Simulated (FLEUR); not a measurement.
# SnS (F-43m) in FLEUR: notebook, part 3 of 3

FLEUR MaX-R8.1 (patched build s14). Earlier steps stand in the parts before.

## Step 4: Density of states, LDA exchange alone (X-alpha), collinear spin, ferromagnetic start (volume scaled by 1.15)

File inp.xml:

```xml
<?xml version="1.0" encoding="UTF-8" standalone="no"?>
<fleurInput fleurInputVersion="0.39">
   <comment>
      SnS                                                                                                 
   </comment>
   <calculationSetup>
      <cutoffs Kmax="4.0" Gmax="20.0" GmaxXC="20.0" numbands="0"/>
      <scfLoop itmax="60" minDistance="0.00001" maxIterBroyd="15" imix="Anderson" alpha="0.05" precondParam="0.0" spinf="2.0"/>
      <coreElectrons ctail="T" frcor="F" kcrel="0" coretail_lmax="0"/>
      <xcFunctional name="x-a" relativisticCorrections="F"/>
      <magnetism jspins="2"/>
      <soc l_soc="F" theta="0.0" phi="0.0" spav="F"/>
      <expertModes spex="0" secvar="F"/>
      <geometryOptimization l_f="F" forcealpha="1.0" forcemix="BFGS" epsdisp="0.00001" epsforce="0.00001"/>
      <ldaU l_linMix="F" mixParam="0.05" spinf="1.0"/>
   </calculationSetup>
   <cell>
      <bzIntegration valenceElectrons="28.0" mode="gauss" fermiSmearingEnergy="0.00734986">
         <kPointListSelection listName="default-1"/>
         <!-- k-points included here -->
         <xi:include xmlns:xi="http://www.w3.org/2001/XInclude" href="kpts.xml"> </xi:include>
      </bzIntegration>
      <!-- symmetry operations included here -->
      <xi:include xmlns:xi="http://www.w3.org/2001/XInclude" href="sym.xml"> </xi:include>
      <bulkLattice scale="1.0">
         <bravaisMatrix>
[... 30 lines left out ...]
            <stateOccupation state="(3p3/2)" spinUp="1.333333" spinDown="1.333333"/>
         </electronConfig>
         <energyParameters s="3" p="3" d="3" f="4"/>
         <lo type="SCLO" l="0" n="3" eDeriv="2"/>
         <lo type="SCLO" l="1" n="3" eDeriv="2"/>
         <lo type="SCLO" l="2" n="3" eDeriv="2"/>
         <lo type="SCLO" l="3" n="4" eDeriv="2"/>
      </species>
   </atomSpecies>
   <atomGroups>
      <atomGroup species="Tin (Sn)  .501">
         <relPos label="                   1">.0000000000 .0000000000 .0000000000</relPos>
         <force calculate="T" relaxXYZ="TTT"/>
      </atomGroup>
      <atomGroup species="Sulfur (S)">
         <relPos label="                   2">1.000/4.000 1.000/4.000 1.000/4.000</relPos>
         <force calculate="T" relaxXYZ="TTT"/>
      </atomGroup>
   </atomGroups>
   <output dos="F" band="F" slice="F">
      <checks vchk="F" cdinf="F"/>
      <bandDOS minEnergy="-.5*Htr" maxEnergy="0.5*Htr" sigma="0.015" storeEVData="T"/>
      <vacuumDOS vacdos="F" integ="F" star="F" nstars="0" locx1="0.0" locy1="0.0" locx2="0.0" locy2="0.0" nstm="0" tworkf="0.0"/>
      <unfoldingBand unfoldBand="F" supercellX="1" supercellY="1" supercellZ="1"/>
      <plotting iplot="0" polar="F">
         <plot TwoD="T" vec1="  1.0  0.0  0.0" vec2="  0.0  1.0  0.0" vec3="  0.0  0.0  1.0" zero="  0.0  0.0  0.0" file="plot"/>
      </plotting>
      <chargeDensitySlicing numkpt="0" minEigenval="0.0" maxEigenval="0.0" nnne="0" pallst="F"/>
      <specialOutput eonly="F"/>
      <magneticCircularDichroism mcd="F" energyLo="-10.0" energyUp="0.0"/>
   </output>
  <!-- We include the file relax.xml here to enable relaxations (see documentation) -->
  <xi:include xmlns:xi="http://www.w3.org/2001/XInclude" href="relax.xml"> <xi:fallback/> </xi:include>
</fleurInput>
```

File crystal.txt:

```
SnS
&input cartesian=F /
0.0000000000  3.4208551630  3.4208551630
3.4208551630  0.0000000000  3.4208551630
3.4208551630  3.4208551630  0.0000000000
1.8897261246
1.0 1.0 1.0

2
50 0.0000000000  0.0000000000  0.0000000000 : 0.501
16 0.2500000000  0.2500000000  0.2500000000

&kpt div1=7 div2=7 div3=7 gamma=T /
```

File inp.xml (dos):

```
<?xml version="1.0" encoding="UTF-8" standalone="no"?>
<fleurInput fleurInputVersion="0.39">
   <comment>
      SnS                                                                                                 
   </comment>
   <calculationSetup>
      <cutoffs Kmax="4.0" Gmax="20.0" GmaxXC="20.0" numbands="0"/>
      <scfLoop itmax="60" minDistance="0.00001" maxIterBroyd="15" imix="Anderson" alpha="0.05" precondParam="0.0" spinf="2.0"/>
      <coreElectrons ctail="T" frcor="F" kcrel="0" coretail_lmax="0"/>
      <xcFunctional name="x-a" relativisticCorrections="F"/>
      <magnetism jspins="2"/>
      <soc l_soc="F" theta="0.0" phi="0.0" spav="F"/>
      <expertModes spex="0" secvar="F"/>
      <geometryOptimization l_f="F" forcealpha="1.0" forcemix="BFGS" epsdisp="0.00001" epsforce="0.00001"/>
      <ldaU l_linMix="F" mixParam="0.05" spinf="1.0"/>
   </calculationSetup>
   <cell>
      <bzIntegration valenceElectrons="28.0" mode="gauss" fermiSmearingEnergy="0.00734986">
         <kPointListSelection listName="default-1"/>
         <!-- k-points included here -->
         <xi:include xmlns:xi="http://www.w3.org/2001/XInclude" href="kpts.xml"> </xi:include>
      </bzIntegration>
      <!-- symmetry operations included here -->
      <xi:include xmlns:xi="http://www.w3.org/2001/XInclude" href="sym.xml"> </xi:include>
      <bulkLattice scale="1.0">
         <bravaisMatrix>
[... 29 lines left out ...]
            <stateOccupation state="(3p1/2)" spinUp="0.666667" spinDown="0.666667"/>
            <stateOccupation state="(3p3/2)" spinUp="1.333333" spinDown="1.333333"/>
         </electronConfig>
         <energyParameters s="3" p="3" d="3" f="4"/>
         <lo type="SCLO" l="0" n="3" eDeriv="2"/>
         <lo type="SCLO" l="1" n="3" eDeriv="2"/>
         <lo type="SCLO" l="2" n="3" eDeriv="2"/>
         <lo type="SCLO" l="3" n="4" eDeriv="2"/>
      </species>
   </atomSpecies>
   <atomGroups>
      <atomGroup species="Tin (Sn)  .501">
         <relPos label="                   1">.0000000000 .0000000000 .0000000000</relPos>
         <force calculate="T" relaxXYZ="TTT"/>
      </atomGroup>
      <atomGroup species="Sulfur (S)">
         <relPos label="                   2">1.000/4.000 1.000/4.000 1.000/4.000</relPos>
         <force calculate="T" relaxXYZ="TTT"/>
      </atomGroup>
   </atomGroups>
   <output dos="T" band="F" slice="F">
      <checks vchk="F" cdinf="F"/>
      <bandDOS minEnergy="-0.8*Htr" maxEnergy="0.5*Htr" sigma="0.005" storeEVData="T"/>
      <vacuumDOS vacdos="F" integ="F" star="F" nstars="0" locx1="0.0" locy1="0.0" locx2="0.0" locy2="0.0" nstm="0" tworkf="0.0"/>
      <unfoldingBand unfoldBand="F" supercellX="1" supercellY="1" supercellZ="1"/>
      <plotting iplot="0" polar="F">
         <plot TwoD="T" vec1="  1.0  0.0  0.0" vec2="  0.0  1.0  0.0" vec3="  0.0  0.0  1.0" zero="  0.0  0.0  0.0" file="plot"/>
      </plotting>
      <chargeDensitySlicing numkpt="0" minEigenval="0.0" maxEigenval="0.0" nnne="0" pallst="F"/>
      <specialOutput eonly="F"/>
      <magneticCircularDichroism mcd="F" energyLo="-10.0" energyUp="0.0"/>
   </output>
  <!-- We include the file relax.xml here to enable relaxations (see documentation) -->
  <xi:include xmlns:xi="http://www.w3.org/2001/XInclude" href="relax.xml"> <xi:fallback/> </xi:include>
</fleurInput>
```

Potentials or basis: all-electron, FLAPW.

Started as:

```
$ inpgen -f crystal.txt -profile fast
$ # inp.xml edited to the form shown
$ fleur
$ # inp.xml edited to the form shown
$ fleur   # second run, on inp.xml (dos)
```

What it wrote:

```text
Welcome to FLEUR        (www.flapw.de)
      MaX-Release 8.1          (www.max-centre.eu)

 ========== k-point set info ==========
 Selected k-point list: default-1
 k-point list type: mesh
 7 x 7 x 7
 Number of k points: 20

 ------------Calculation Setup---------------------------
 Number of OMP-threads    :            1
 Number of basis functions:          662
 Approximate size of matrices (H+S) per k-point:         0.013 GB
 --------------------------------------------------------
 WARNING: X-alpha XC & spin-polarized calculation
 WARNING: X-alpha XC & spin-polarized calculation
 WARNING: X-alpha XC & spin-polarized calculation
 Iteration:     1   Distance:       6.00552693 me/bohr^3
 WARNING: X-alpha XC & spin-polarized calculation
 WARNING: X-alpha XC & spin-polarized calculation
 WARNING: X-alpha XC & spin-polarized calculation
 Iteration:     2   Distance:       5.10733001 me/bohr^3
 WARNING: X-alpha XC & spin-polarized calculation
 WARNING: X-alpha XC & spin-polarized calculation
 WARNING: X-alpha XC & spin-polarized calculation
 Iteration:     3   Distance:       2.16105955 me/bohr^3
 WARNING: X-alpha XC & spin-polarized calculation
 WARNING: X-alpha XC & spin-polarized calculation
 WARNING: X-alpha XC & spin-polarized calculation
 Iteration:     4   Distance:       2.55009944 me/bohr^3
 WARNING: X-alpha XC & spin-polarized calculation
 WARNING: X-alpha XC & spin-polarized calculation
 WARNING: X-alpha XC & spin-polarized calculation
 Iteration:     5   Distance:       0.77127002 me/bohr^3
 WARNING: X-alpha XC & spin-polarized calculation
 WARNING: X-alpha XC & spin-polarized calculation
 WARNING: X-alpha XC & spin-polarized calculation
 Iteration:     6   Distance:       0.19969609 me/bohr^3
 WARNING: X-alpha XC & spin-polarized calculation
 WARNING: X-alpha XC & spin-polarized calculation
 WARNING: X-alpha XC & spin-polarized calculation
 Iteration:     7   Distance:       0.09387706 me/bohr^3
 WARNING: X-alpha XC & spin-polarized calculation
 WARNING: X-alpha XC & spin-polarized calculation
 WARNING: X-alpha XC & spin-polarized calculation
 Iteration:     8   Distance:       0.02160687 me/bohr^3
 WARNING: X-alpha XC & spin-polarized calculation
 WARNING: X-alpha XC & spin-polarized calculation
 WARNING: X-alpha XC & spin-polarized calculation
 Iteration:     9   Distance:       0.01908739 me/bohr^3
 WARNING: X-alpha XC & spin-polarized calculation
 WARNING: X-alpha XC & spin-polarized calculation
 WARNING: X-alpha XC & spin-polarized calculation
 Iteration:    10   Distance:       0.00252399 me/bohr^3
 WARNING: X-alpha XC & spin-polarized calculation
 WARNING: X-alpha XC & spin-polarized calculation
 WARNING: X-alpha XC & spin-polarized calculation
 Iteration:    11   Distance:       0.00212615 me/bohr^3
 WARNING: X-alpha XC & spin-polarized calculation
 WARNING: X-alpha XC & spin-polarized calculation
 WARNING: X-alpha XC & spin-polarized calculation
 Iteration:    12   Distance:       0.00023506 me/bohr^3
 WARNING: X-alpha XC & spin-polarized calculation
 WARNING: X-alpha XC & spin-polarized calculation
 WARNING: X-alpha XC & spin-polarized calculation
 Iteration:    13   Distance:       0.00001328 me/bohr^3
 WARNING: X-alpha XC & spin-polarized calculation
 WARNING: X-alpha XC & spin-polarized calculation
 WARNING: X-alpha XC & spin-polarized calculation
 Iteration:    14   Distance:       0.00001379 me/bohr^3
 WARNING: X-alpha XC & spin-polarized calculation
 WARNING: X-alpha XC & spin-polarized calculation
 WARNING: X-alpha XC & spin-polarized calculation
 Iteration:    15   Distance:       0.00000061 me/bohr^3

 ********************************************************************
 Run finished successfully
 Stop message:
   all done
 ********************************************************************
```

Run time: 2.4 min. Hardware: 1 thread of AMD EPYC 7B13 (Zen 3), shared host; peak memory 0.14 GiB.

Results:

```yaml
Free_energy: -178663.0910 eV
Band_gap_on_the_k_mesh: 0.48 eV, indirect (least direct gap 0.81 eV)
Net_moment: 0.00 μB per cell
Valence_electrons_inside_the_program's_atomic_spheres: Sn 19.96; S 4.73 (radii Sn 2.66, S 2.36 bohr)
```

States per cell in windows of 0.5 eV (zero at the valence-band top; states under -8 eV left out):
```
from (eV)    up  down
     -8.0  0.00  0.00
     -7.5  0.00  0.00
     -7.0  0.40  0.40
     -6.5  0.42  0.42
     -6.0  0.14  0.14
     -5.5  0.04  0.04
     -5.0  0.00  0.00
     -4.5  0.00  0.00
     -4.0  0.00  0.00
     -3.5  0.10  0.10
     -3.0  0.81  0.81
     -2.5  0.85  0.85
     -2.0  0.27  0.27
     -1.5  0.17  0.17
     -1.0  0.33  0.33
     -0.5  0.37  0.37
      0.0  0.09  0.09
      0.5  0.13  0.13
      1.0  0.18  0.18
      1.5  0.40  0.40
      2.0  0.54  0.54
      2.5  0.79  0.79
      3.0  0.57  0.57
      3.5  0.32  0.32
      4.0  0.07  0.07
      4.5  0.00  0.00
      5.0  0.25  0.25
      5.5  0.32  0.32
      6.0  0.28  0.28
      6.5  0.37  0.37
      7.0  0.49  0.49
      7.5  0.67  0.67
```

Core levels (eV from the Fermi level):
```tsv
atom	levels
1 Sn	1s1/2 -28955.7, 2s1/2 -4366.6, 2p1/2 -4080.6, 2p3/2 -3850.4, 3s1/2 -838.2, 3p1/2 -721.8, 3p3/2 -679.8, 3d3/2 -473.4, 3d5/2 -464.7
2 S	1s1/2 -2389.3, 2s1/2 -203.7, 2p1/2 -150.2, 2p3/2 -149.0
```

Caveat: spin-orbit coupling is left out, which moves the levels of the heavy elements; an odd mesh through Γ misses points on the zone boundary, where band edges often lie.

## Step 5: Summary

| task | level | spin | cell | smearing | inpgen profile | gmax | muffin-tin radii | lmax | kmax | gap on the mesh (eV) |
| --- | --- | --- | --- | --- | --- | --- | --- | --- | --- | --- |
| band structure | LDA | off | as given | fermi-dirac 0.1 eV | fast | 20 1/bohr | Sn 2.66, S 2.25 bohr | Sn 7, S 6 | 4 1/bohr | - |
| band structure | RPBE | off | as given | gaussian 0.1 eV | fastHighL | 11.8 1/bohr | Sn 2.66, S 2.25 bohr | Sn 11, S 9 | 3.8 1/bohr | 0.61 |
| density of states | LDA exchange alone (X-alpha) | collinear, ferromagnetic start | volume scaled by 1.15 | gaussian 0.2 eV | fast | 20 1/bohr | Sn 2.66, S 2.36 bohr | Sn 7, S 7 | 4 1/bohr | 0.48 |

Alike in all rows: potentials or basis all-electron, FLAPW; k mesh 7 × 7 × 7.

Caveats: spin-orbit coupling is left out, which moves the levels of the heavy elements; the mesh misses the band edges, which the band path finds closer together (some runs); an odd mesh through Γ misses points on the zone boundary, where band edges often lie (some runs).

Compare energies only between runs with the same functional and basis.
